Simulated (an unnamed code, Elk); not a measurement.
## Density of states of BiSe

```xyz
2
Lattice="0.0000 2.9950 2.9950 2.9950 0.0000 2.9950 2.9950 2.9950 0.0000" Properties=species:S:1:pos:R:3 pbc="T T T"
Bi    0.0000    0.0000    0.0000
Se    2.9950    2.9950    2.9950
```

The cell comes from COD entry 9008603, which wasn't checked; take it as a given geometry.

No spin–orbit coupling, which matters for the heavy atoms here.

The calculation used DFT, PBE, all-electron APW+lo, Dirac cores, scalar-relativistic bands (Elk 11.2.3 with local patches).

Numerical set-up: a Γ-centred 7×7×7 k mesh, Fermi–Dirac smearing of 0.0272 eV, R·Kmax = 8 on the mean sphere radius, lmax = 10, no spin polarisation; the unnamed code's LAPW agrees with Elk's plain run of this crystal in finding no gap (where the two part, Elk's levels and gaps are left out).

Task: Which of the resolved shells contributes most within 0.3 eV of the Fermi level?

Result: Bi p, with 42 % of all states there; Se p follows with 12 %.

Task: Tabulate the density of states.

Result: States per eV and cell, averaged over 0.4 eV, from -9.8 to 5.9 eV, with energies (bin centres) from the Fermi level; empty bins are left out. The partial columns, the largest 5 alone, are parts inside the muffin-tin spheres by angular momentum, or the part between the spheres (interstitial), summed over atoms of an element.
```csv
E (eV),total,interstitial,Se p,Bi p,Se d,Bi d
-9.7,0.18,0.02,0.00,0.00,0.00,0.00
-9.3,0.08,0.01,0.00,0.00,0.00,0.00
-8.9,0.01,0.00,0.00,0.00,0.00,0.00
-6.6,0.09,0.04,0.03,0.02,0.00,0.00
-6.2,0.45,0.21,0.14,0.10,0.00,0.00
-5.8,0.72,0.32,0.23,0.15,0.00,0.00
-5.4,0.86,0.37,0.30,0.17,0.00,0.01
-5.0,1.29,0.53,0.47,0.25,0.00,0.01
-4.7,1.68,0.66,0.65,0.31,0.01,0.02
-4.3,1.83,0.70,0.75,0.31,0.01,0.02
-3.9,1.88,0.68,0.82,0.29,0.01,0.03
-3.5,1.87,0.65,0.89,0.24,0.01,0.03
-3.1,1.83,0.61,0.89,0.19,0.01,0.04
-2.7,1.99,0.65,0.93,0.19,0.01,0.04
-2.3,1.02,0.33,0.47,0.09,0.01,0.02
-2.0,0.06,0.02,0.03,0.00,0.00,0.00
-1.2,0.01,0.00,0.00,0.00,0.00,0.00
-0.8,0.13,0.05,0.02,0.04,0.00,0.00
-0.4,0.77,0.30,0.10,0.28,0.02,0.01
0.0,1.54,0.56,0.19,0.63,0.04,0.01
0.4,1.52,0.53,0.19,0.66,0.05,0.01
0.7,1.28,0.43,0.19,0.55,0.04,0.01
1.1,1.26,0.42,0.22,0.51,0.04,0.02
1.5,1.37,0.45,0.28,0.52,0.05,0.02
1.9,1.57,0.54,0.35,0.56,0.06,0.03
2.3,1.78,0.62,0.42,0.60,0.06,0.04
2.7,1.56,0.54,0.42,0.47,0.06,0.03
3.1,1.26,0.42,0.39,0.35,0.04,0.02
3.4,1.06,0.32,0.36,0.31,0.03,0.02
3.8,0.79,0.29,0.22,0.21,0.03,0.03
4.2,0.62,0.32,0.08,0.13,0.03,0.04
4.6,0.91,0.51,0.09,0.16,0.05,0.07
5.0,1.02,0.62,0.05,0.17,0.07,0.09
5.4,1.01,0.64,0.03,0.14,0.07,0.10
5.8,0.82,0.54,0.02,0.09,0.06,0.08
```

Wall times with 2 atoms in the input: unnamed code, 32 s on one thread of Arm Neoverse V1. Time covers all that its run computed. Some hosts were shared, so the times are rough. The unnamed code was a development build.
